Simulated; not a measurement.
Varying the input for TiAu

The reference input for the program (plane-wave DFT with PAW):

```yaml
crystal:
  lattice:
    - [3.254, 0.0, 0.0]
    - [0.0, 3.254, 0.0]
    - [0.0, 0.0, 3.254]
  atoms:
    - { symbol: Ti, position: [0.5, 0.5, 0.5] }
    - { symbol: Au, position: [0.0, 0.0, 0.0] }
basis:
  ecutwfc: 420
kpoints:
  mp_grid: { grid: [8, 8, 8] }
hamiltonian:
  xc: pbe
scf:
  occupations: { method: gaussian, width: 0.1 }
output:
  forces: true
  stress: true
  eigenvalues: true
```

Command:

```bash
dft run input.yaml --threads 1 --pin off --max-ram 1331MiB --backend cpu --events-out ev --progress --plain --runs-dir out
```

The run converges in 6 SCF iterations on 35 irreducible k-points: pressure 1.19 GPa, no gap. Time: 2.4 s on 1 thread of Arm Neoverse N1 (shared host), peak memory 0.29 GiB.

These settings were drawn at random to show what each does; none of the numbers is a converged property of the crystal. Each trial's input is given as a difference from the reference's; energies are extrapolated to zero smearing where there is one, and pressure is positive in compression.

Trial 1:

```diff
 basis:
-  ecutwfc: 420
+  ecutwfc: 500
+  precision: f64
 kpoints:
-  mp_grid: { grid: [8, 8, 8] }
+  mp_grid: { grid: [4, 4, 4], shift: [0.5, 0.5, 0] }
 hamiltonian:
-  xc: pbe
+  xc: r2scan
 scf:
-  occupations: { method: gaussian, width: 0.1 }
+  occupations: { method: fermi_dirac, width: 0.082 }
+  lower_state_search: "off"
```

The run converges in 8 SCF iterations on 9 irreducible k-points: pressure -1.57 GPa, no gap. It took 3.9 s. It warns that the mesh lowers the symmetry.

Trial 2:

```diff
 basis:
-  ecutwfc: 420
+  ecutwfc: "15 Ha"
 kpoints:
-  mp_grid: { grid: [8, 8, 8] }
+  mp_grid: { grid: [4, 4, 4] }
+  band_path: { path: [[0, 0, 0], [0.5, 0, 0], [0.5, 0.5, 0.5]], npoints: 4 }
 scf:
+  max_iter: 300
```

The run converges in 6 SCF iterations on 10 irreducible k-points: energy 3.40 meV per atom above the reference, pressure 0.86 GPa, no gap. It took 1.7 s. It warns that the cutoff lies under the recommended one, 420 eV for these potentials.

Trial 3:

```diff
-basis:
-  ecutwfc: 420
+basis: {}
 hamiltonian:
-  xc: pbe
+  xc: revpbe
 output:
+  populations: true
```

The run converges in 6 SCF iterations on 35 irreducible k-points: pressure 3.71 GPa, no gap. It took 3.3 s.

Trial 4:

```diff
 basis:
-  ecutwfc: 420
+  ecutwfc: 290
 kpoints:
-  mp_grid: { grid: [8, 8, 8] }
+  mp_grid: { grid: [4, 4, 4] }
 scf:
-  occupations: { method: gaussian, width: 0.1 }
+  occupations: { method: cold, width: 0.017 }
 output:
-  forces: true
-  stress: true
+  forces: false
+  stress: false
```

The run converges in 6 SCF iterations on 10 irreducible k-points: energy 194 meV per atom above the reference, no gap. It took 0.88 s. It warns that the cutoff lies under the recommended one, 420 eV for these potentials.

Trial 5:

```diff
 basis:
-  ecutwfc: 420
+  ecutwfc: "45 Ry"
 kpoints:
+  band_path: { path: [VBM, CBM], npoints: 5 }
```

The run converges in 6 SCF iterations on 35 irreducible k-points: energy 1.46 meV per atom below the reference, pressure 1.19 GPa, no gap. It took 13 s.

Trial 6:

```diff
 kpoints:
-  mp_grid: { grid: [8, 8, 8] }
+  mp_grid: { kspacing: 1.2 }
 scf:
+  lower_state_search: standard
+  mixing: { beta: 0.4, ndim: 1 }
+  max_iter: 55
 output:
+  bader: true
```

The run converges in 36 SCF iterations on 4 irreducible k-points: energy 316 meV per atom above the reference, pressure 4.49 GPa, no gap. It took 16 s.

Trial 7:

```diff
 kpoints:
-  mp_grid: { grid: [8, 8, 8] }
+  mp_grid: { grid: [1, 1, 1] }
 scf:
+  max_iter: 58
```

The run converges in 8 SCF iterations on 1 irreducible k-point: energy 1.97 eV per atom below the reference, pressure -13.97 GPa, no gap. It took 0.86 s.

Trial 8:

```diff
 hamiltonian:
+  dispersion: d3bj
 scf:
-  occupations: { method: gaussian, width: 0.1 }
+  occupations: { method: fermi_dirac, width: "0.01 Ry" }
+magnetization:
+  spin_polarized: true
```

The run converges in 15 SCF iterations on 35 irreducible k-points: pressure -3.79 GPa, no gap, cell moment 0.74 μB. It took 9.1 s. It warns that no starting moments were given.

Trial 9:

```diff
 hamiltonian:
-  xc: pbe
+  xc: lda
```

The run converges in 6 SCF iterations on 35 irreducible k-points: pressure -9.19 GPa, no gap. It took 2.4 s.

Trial 10:

```diff
 basis:
-  ecutwfc: 420
+  ecutwfc: 60
 scf:
+  mixing: { mixing_beta: 0.3 }
+  max_iter: 91
 output:
-  eigenvalues: true
+  eigenvalues: false
+dielectric:
+  field_mesh: kpoints
```

The program refuses the input:

```text
Error: YAML parse error: error: line 17 column 13: unknown field `mixing_beta`, expected one of algorithm, preconditioner, beta, beta_mag, beta_mag_transverse, tau, ndim, q_tf, eps_inf, rho_ref, vacuum_switching, restart, globalisation, spin_hold, negative_modes
```

Next try, without the unknown key:

```diff
 scf:
-  mixing: { mixing_beta: 0.3 }
```

The program refuses the input:

```text
Error: dielectric: with output.stress: true / relax.cell: / md.ensemble: npt_langevin / elastic: — a dielectric run assembles no stress — the request is not carried onto its reference SCF, so the run would end without the tensor the deck asked for; drop the stress request and compute the stress in a separate scf run of the same crystal
```

Next try, with these keys changed back:

```diff
-dielectric:
-  field_mesh: kpoints
```

The run converges in 10 SCF iterations on 35 irreducible k-points: energy 438 eV per atom above the reference, pressure -4230 GPa (unreliable at so low a cutoff). It took 1.1 s. It warns that the cutoff lies under the recommended one, 420 eV for these potentials.

Trial 11:

```diff
 kpoints:
-  mp_grid: { grid: [8, 8, 8] }
+  mp_grid: { grid: [6, 6, 6] }
 hamiltonian:
+  hubbard: { sites: [{ species: Fe, l: d, u_eff: 4.0 }] }
 scf:
+  max_iter: 87
```

The program refuses the input:

```text
Error: inconsistent input (hamiltonian.hubbard.sites[].species, crystal.atoms): hamiltonian.hubbard: Fe is not a species of this cell
```

Next try, with these keys changed back:

```diff
 hamiltonian:
-  hubbard: { sites: [{ species: Fe, l: d, u_eff: 4.0 }] }
```

The run converges in 6 SCF iterations on 20 irreducible k-points: energy 4.37 meV per atom below the reference, pressure 1.39 GPa, no gap. It took 1.7 s.

Trial 12 (volume scaled):

```diff
 crystal:
   lattice:
-    - [3.254, 0.0, 0.0]
-    - [0.0, 3.254, 0.0]
-    - [0.0, 0.0, 3.254]
+    - [3.220021768, 0.0, 0.0]
+    - [0.0, 3.220021768, 0.0]
+    - [0.0, 0.0, 3.220021768]
 hamiltonian:
+  hubbard: { sites: [{ species: Au, l: d, u: 4.7, j: 0.47 }] }
 scf:
+  n_extra_bands: 20
```

The run converges in 9 SCF iterations on 35 irreducible k-points: pressure 9.74 GPa, no gap. It took 6.7 s. It warns that the count of filled bands differs between k-points. Under a U the state reached may not be the lowest.